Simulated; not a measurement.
CuI: the effect of functional

The system is CuI.

```
I Cu
1.0
     4.22202    0.00000    0.00000
    -2.11101    3.65637    0.00000
     0.00000    0.00000    6.94527
I Cu
2 2
Direct
  0.66667 0.33333 0.88500
  0.33333 0.66667 0.38500
  0.66667 0.33333 0.50000
  0.33333 0.66667 0.00000
```

Measurements of this composition are mostly on another form, of space group No. 216.

The cell isn't the ideal one: volume scaled by 0.94.

Alike in all runs:

```yaml
Program: an electronic-structure code
Task: single point
Potentials_or_basis: all-electron LAPW, scalar-relativistic
Cutoff: 277 eV (chosen from the basis error)
Basis_error_allowed: 0.002 eV/atom
k_mesh: 7 × 7 × 4
Occupations: fermi-dirac, width 0.05 eV
Spin: no spin polarisation
```

```csv
functional,gap on the mesh (eV),pressure (GPa),largest force (eV/Å)
LDA,1.09,-2.8,0.18
PBEsol,1.16,-0.9,0.20
r2SCAN,?,?,?
```

Q: What does the run with functional r2SCAN give?

A: gap on the mesh 1.77 eV; pressure 1.0 GPa; largest force 0.22 eV/Å.

Caveats: spin-orbit coupling is left out, which moves the levels of the heavy elements.

Wall time of the runs with 4 atoms in the input: LDA single point, 35 s; PBEsol single point, 39 s; r2SCAN single point, 40 s. They ran on 2 threads of Arm Neoverse V2. This isn't a like-for-like benchmark. The hosts were shared, so the times are rough. The program was a development build.
